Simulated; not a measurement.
Space group P6_3mc (No. 186). a = 4.170 Å, b = 4.170 Å, c = 6.844 Å, α = 90.00°, β = 90.00°, γ = 120.00°
| atom | site | symmetry | x | y | z |
| --- | --- | --- | --- | --- | --- |
| In | 2b | 3m. | 0.6667 | 0.3333 | 0.5002 |
| P | 2b | 3m. | 0.6667 | 0.3333 | 0.8748 |

Equation of state of this InP structure (not necessarily the ground state), with shape and atoms relaxed at each volume where symmetry leaves them free. Method: DFT r2SCAN, scalar-relativistic, plane waves, PAW.

Settings: cutoff 500 eV, Γ-centred mesh 6×6×4 on the computed 4-atom cell, Gaussian smearing of 0.02 eV; no spin polarisation.

| V (Å³/atom) | E − E(largest V) (meV/atom) | P (GPa) | gap on mesh (eV) |
| --- | --- | --- | --- |
| 24.225 | 3.86 | 4.81 | 1.46 |
| 24.998 | -12.86 | 2.19 | 1.28 |
| 25.771 | -17.95 | -0.03 | 1.10 |
| 26.545 | -13.15 | -1.91 | 0.92 |
| 27.318 | 0.00 | -3.50 | 0.75 |

Q: Fit a third-order Birch–Murnaghan equation to E(V).

A: V0 = 25.76 Å³/atom, B0 = 68 GPa, B0' = 4.5.

This wurtzite form isn't the usual stable structure of the compound.

Time and hardware: 5 of the runs behind this (inputs of 4 atoms) took 52 to 93 s of wall time each (median 72 s), on one thread of AMD EPYC 7571 or Intel Xeon at 2.5 GHz (Skylake/Cascade Lake). The hosts were shared, and the program was a development build.
